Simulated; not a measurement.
Space group Fm-3m (No. 225). a = 4.880 Å, b = 4.880 Å, c = 4.880 Å, α = 90.00°, β = 90.00°, γ = 90.00°
```json
{"atom": "Hg", "site": "4a", "symmetry": "m-3m", "x": "0.0000", "y": "0.0000", "z": "0.0000"}
{"atom": "O", "site": "4b", "symmetry": "m-3m", "x": "0.5000", "y": "0.0000", "z": "0.0000"}
```

Equation of state of this HgO structure (not necessarily the ground state), with shape and atoms relaxed at each volume where symmetry leaves them free. It has no gap at any of these volumes. The calculation used DFT PBE+D3(BJ), scalar-relativistic, plane waves, PAW.

Plane waves to 420 eV, a k mesh through Γ of 14×14×14 on the computed 2-atom cell and Gaussian smearing (0.10 eV); no spin polarisation.

| V (Å³/atom) | E − E(largest V) (meV/atom) | P (GPa) |
| --- | --- | --- |
| 12.781 | 57.33 | 21.52 |
| 13.217 | 8.54 | 14.59 |
| 13.653 | -23.01 | 8.81 |
| 14.088 | -40.20 | 4.00 |
| 14.524 | -45.47 | 0.00 |
| 14.960 | -40.78 | -3.34 |
| 15.396 | -27.80 | -6.11 |
| 15.977 | 0.00 | -9.07 |

Problem. Fit a third-order Birch–Murnaghan equation to E(V).

Solution. V0 = 14.52 Å³/atom, B0 = 122 GPa, B0' = 5.1.

Spin-orbit coupling is left out, which matters for the bands of heavy elements.

This rock-salt form isn't the usual stable structure of the compound.

Cost: 8 runs of about 0.42 core-minutes in all, on Intel Xeon 6975P-C (Granite Rapids) (shared hosts).